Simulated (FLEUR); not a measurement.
# CeSb under changes of volume

One of the cells (32.753 Å³/atom); the others are scaled copies at fixed shape and fractional positions:

```
Ce Sb
1.0
     0.00000    3.19950    3.19950
     3.19950    0.00000    3.19950
     3.19950    3.19950    0.00000
Ce Sb
1 1
Direct
  0.00000 0.00000 0.00000
  0.50000 0.50000 0.50000
```

- Program: FLEUR MaX-R8.1 (later development tree)
- Functional: LDA
- Potentials or basis: all-electron
- Basis: FLAPW
- Kmax: 4.1 1/bohr
- k mesh: 7 × 7 × 7
- Occupations: fermi-dirac, width 0.05 eV
- Spin: collinear spin, ferromagnetic start
- Starting moments: [1.0, 0.0] μB

| volume (Å³/atom) | energy over the lowest point (meV/atom) | moment (μB per cell) |
| --- | --- | --- |
| 30.787 | 0.00 | 0.76 |
| 31.443 | ? | ? |
| 32.753 | 42.27 | 0.84 |
| 34.063 | 87.50 | 0.89 |
| 34.718 | 114.19 | 0.91 |

What does the run at 31.443 Å³/atom give?

Energy over the lowest point 10.07 meV/atom; moment 0.78 μB per cell.

Worked out: A Birch-Murnaghan fit of order 2 (a polynomial in V^(-2/3)) to the other rows has no minimum within the range. It gives 10.17 meV/atom at 31.443 Å³/atom, against the run's 10.07. A straight line through the other rows of the moment, of slope 0.0385 μB per Å³/atom, gives 0.79 μB, against the run's 0.78.

Energies are extrapolated to zero smearing.

Caveats: the magnetic or orbital state may not be the lowest; without U or exact exchange the f levels are misplaced, which can close gaps and shift moments and volumes.

Run times: 5 timed runs behind this (LDA equation of state; inputs of 2 atoms) needed 1.7 to 2.2 min of wall time each (median 2 min), on one thread of Arm Neoverse V2. Launch command: `inpgen -f crystal.txt -profile fastHighL; fleur_MPI`. The hosts were shared with other jobs.
